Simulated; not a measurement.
# YbNi2 (Fd-3m): further runs, part 2 of 2

The steps go on from the part before.

## (5) Relaxation of cell and atoms, r2SCAN, collinear spin, ferromagnetic start, target pressure 10 GPa, at which the enthalpy is minimised

Contents of input.yaml:

```yaml
crystal:
  lattice:
    - [0.0, 3.5495, 3.5495]
    - [3.5495, 0.0, 3.5495]
    - [3.5495, 3.5495, 0.0]
  atoms:
    - { symbol: Yb, position: [0.75, 0.75, 0.75], spin: 1.0 }
    - { symbol: Yb, position: [0.5, 0.5, 0.5], spin: 1.0 }
    - { symbol: Ni, position: [0.125, 0.625, 0.125], spin: 1.0 }
    - { symbol: Ni, position: [0.125, 0.125, 0.625], spin: 1.0 }
    - { symbol: Ni, position: [0.625, 0.125, 0.125], spin: 1.0 }
    - { symbol: Ni, position: [0.125, 0.125, 0.125], spin: 1.0 }
hamiltonian:
  xc: r2scan
  pseudopotentials: { kind: paw }
magnetization:
  spin_polarized: true
kpoints:
  mp_grid: { grid: [7, 7, 7] }
scf:
  occupations: { method: fermi_dirac, width: 0.05 }
output:
  forces: true
  stress: true
  eigenvalues: true
relax:
  f_tol: 0.01
  max_steps: 40
  cell: { stress_tol: 0.05, p_target: 10.0 }
```

Run with:

```bash
$ dft run input.yaml --threads 2 --pin off --max-ram 5632MiB --backend cpu --events-out ev --progress --plain --runs-dir out
```

Run time: 4.2 min. Hardware: 2 threads of Intel Xeon Platinum 8259CL at 2.50GHz (Skylake/Cascade Lake), shared host; peak memory 0.95 GiB.

Results (log left out):

| Property | Result |
| --- | --- |
| Free energy | -50994.5943 eV |
| Relaxed volume | 13.62 Å³/atom |
| Relaxed cell | a = 4.871 Å, b = 4.871 Å, c = 4.871 Å, α = 60.00°, β = 60.00°, γ = 60.00° |
| Space group after relaxing (to 0.05 Å) | Fd-3m (No. 227) |
| Energy change on relaxing (the enthalpy is what falls) | +27.0 meV/atom |
| Ionic steps | 7 |
| Pressure after relaxing | 10.0 GPa |
| Band gap on the k mesh | none (metal or under the smearing width) |
| Net moment | 1.09 μB per cell |
| Absolute moment | 1.57 μB per cell |
| Site moments | Yb +0.19; Ni +0.22 μB |

Step by step:
```tsv
step	energy change (eV)	largest force (eV/Å)	volume (Å³)
1	0.0000	0.0000	89.44
2	0.2278	0.0000	80.68
3	0.1460	0.0000	81.89
4	0.1557	0.0000	81.73
5	0.1598	0.0000	81.73
6	0.1620	0.0000	81.70
7	0.1620	0.0000	81.70
```

Final structure:
```xyz
6
Lattice="0.0000 3.4440 3.4440 3.4440 0.0000 3.4440 3.4440 3.4440 0.0000" Properties=species:S:1:pos:R:3 pbc="T T T"
Yb    5.1660    5.1660    5.1660
Yb    3.4440    3.4440    3.4440
Ni    2.5830    0.8610    2.5830
Ni    2.5830    2.5830    0.8610
Ni    0.8610    2.5830    2.5830
Ni    0.8610    0.8610    0.8610
```

Levels at points of the mesh, in eV from the Fermi level:
Spin up:
| k point | band 57 | band 58 | band 59 | band 60 | band 61 | band 62 | band 63 | band 64 |
| --- | --- | --- | --- | --- | --- | --- | --- | --- |
| (0.00, 0.00, 0.00) | -0.34 | -0.34 | -0.12 | -0.12 | -0.12 | 0.50 | 0.50 | 0.50 |
Spin down:
| k point | band 55 | band 56 | band 57 | band 58 | band 59 | band 60 | band 61 | band 62 | band 63 | band 64 |
| --- | --- | --- | --- | --- | --- | --- | --- | --- | --- | --- |
| (0.00, 0.00, 0.00) | -0.22 | -0.21 | -0.21 | -0.21 | 0.40 | 0.40 | 0.40 | 0.44 | 0.44 | 0.44 |

Caveat: the magnetic or orbital state may not be the lowest; the plane-wave basis is chosen anew once the cell has moved, so the energies of steps on either side of that aren't comparable; spin-orbit coupling is left out, which moves the levels of the heavy elements; without U or exact exchange the f levels are misplaced, which can close gaps and shift moments and volumes; the PAW data sets come from PBE, with cores solved anew for the run's functional, which leaves a small shift of forces and pressure. The state reached can hang on the start; a lower one may exist.

## (6) Relaxation of cell and atoms, r2SCAN, collinear spin, ferromagnetic start, target pressure 20 GPa, at which the enthalpy is minimised

Changes to input.yaml since step 5:

```diff
@@ -28,2 +28,2 @@
   max_steps: 40
-  cell: { stress_tol: 0.05, p_target: 10.0 }
+  cell: { stress_tol: 0.05, p_target: 20.0 }
```

Potentials or basis: built-in PAW.

Run with:

```bash
$ dft run input.yaml --threads 2 --pin off --max-ram 5632MiB --backend cpu --events-out ev --progress --plain --runs-dir out
```

Wall time 4.2 min (2 threads of Intel Xeon Platinum 8259CL at 2.50GHz (Skylake/Cascade Lake), shared host); peak memory 0.95 GiB.

Results (log left out):

- Free energy: -50994.1969 eV
- Relaxed volume: 12.90 Å³/atom
- Relaxed cell: a = 4.783 Å, b = 4.783 Å, c = 4.783 Å, α = 60.00°, β = 60.00°, γ = 60.00°
- Space group after relaxing (to 0.05 Å): Fd-3m (No. 227)
- Energy change on relaxing (the enthalpy is what falls): +93.2 meV/atom
- Ionic steps: 7
- Pressure after relaxing: 20.0 GPa
- Band gap on the k mesh: none (metal or under the smearing width)
- Net moment: 0.95 μB per cell
- Absolute moment: 1.35 μB per cell
- Site moments: Yb +0.16; Ni +0.19 μB

The path:
```tsv
step	energy change (eV)	largest force (eV/Å)	volume (Å³)
1	0.0000	0.0000	89.44
2	0.6051	0.0000	76.99
3	0.5370	0.0000	77.52
4	0.5496	0.0000	77.42
5	0.5550	0.0000	77.42
6	0.5594	0.0000	77.39
7	0.5594	0.0000	77.39
```

Final structure:
```cif
data_structure
_symmetry_space_group_name_H-M 'P 1'
_symmetry_Int_Tables_number 1
_cell_length_a 4.7833
_cell_length_b 4.7833
_cell_length_c 4.7833
_cell_angle_alpha 60.000
_cell_angle_beta 60.000
_cell_angle_gamma 60.000
_cell_volume 77.39
loop_
_atom_site_label
_atom_site_type_symbol
_atom_site_fract_x
_atom_site_fract_y
_atom_site_fract_z
_atom_site_occupancy
Yb1 Yb 0.75000 0.75000 0.75000 1
Yb2 Yb 0.50000 0.50000 0.50000 1
Ni1 Ni 0.12500 0.62500 0.12500 1
Ni2 Ni 0.12500 0.12500 0.62500 1
Ni3 Ni 0.62500 0.12500 0.12500 1
Ni4 Ni 0.12500 0.12500 0.12500 1
```

Levels at points of the mesh, in eV from the Fermi level:
Spin up:
```csv
k point,band 58,band 59,band 60,band 61,band 62,band 63
"(0.00, 0.00, 0.00)",-0.35,-0.07,-0.07,-0.07,0.52,0.52
```
Spin down:
| k point | band 56 | band 57 | band 58 | band 59 | band 60 | band 61 | band 62 | band 63 | band 64 | band 65 |
| --- | --- | --- | --- | --- | --- | --- | --- | --- | --- | --- |
| (0.00, 0.00, 0.00) | -0.20 | -0.20 | -0.20 | 0.39 | 0.39 | 0.39 | 0.46 | 0.46 | 0.46 | 0.97 |

Caveat: the magnetic or orbital state may not be the lowest; the plane-wave basis is chosen anew once the cell has moved, so the energies of steps on either side of that aren't comparable; spin-orbit coupling is left out, which moves the levels of the heavy elements; without U or exact exchange the f levels are misplaced, which can close gaps and shift moments and volumes; the PAW data sets come from PBE, with cores solved anew for the run's functional, which leaves a small shift of forces and pressure. The state reached can hang on the start; a lower one may exist.

## (7) The runs side by side

| cell | target pressure (GPa) | gap on the mesh (eV) | pressure (GPa) | moment (μB) |
| --- | --- | --- | --- | --- |
| relaxed | 0 | none | 0.0 | 1.22 |
| relaxed to 2 GPa | 2 | none | 2.0 | 1.20 |
| relaxed to 5 GPa | 5 | none | 5.0 | 1.15 |
| relaxed to 10 GPa | 10 | none | 10.0 | 1.09 |
| relaxed to 20 GPa | 20 | none | 20.0 | 0.95 |

Alike in all rows: task relaxation of cell and atoms; level r2SCAN; potentials or basis built-in PAW; spin collinear, ferromagnetic start; k mesh 7 × 7 × 7; cutoff (eV) 500; smearing fermi-dirac 0.05 eV.

Caveats: the magnetic or orbital state may not be the lowest; the plane-wave basis is chosen anew once the cell has moved, so the energies of steps on either side of that aren't comparable; spin-orbit coupling is left out, which moves the levels of the heavy elements; without U or exact exchange the f levels are misplaced, which can close gaps and shift moments and volumes; the PAW data sets come from PBE, with cores solved anew for the run's functional, which leaves a small shift of forces and pressure.

Absolute energies hang on the potentials; compare differences alone.
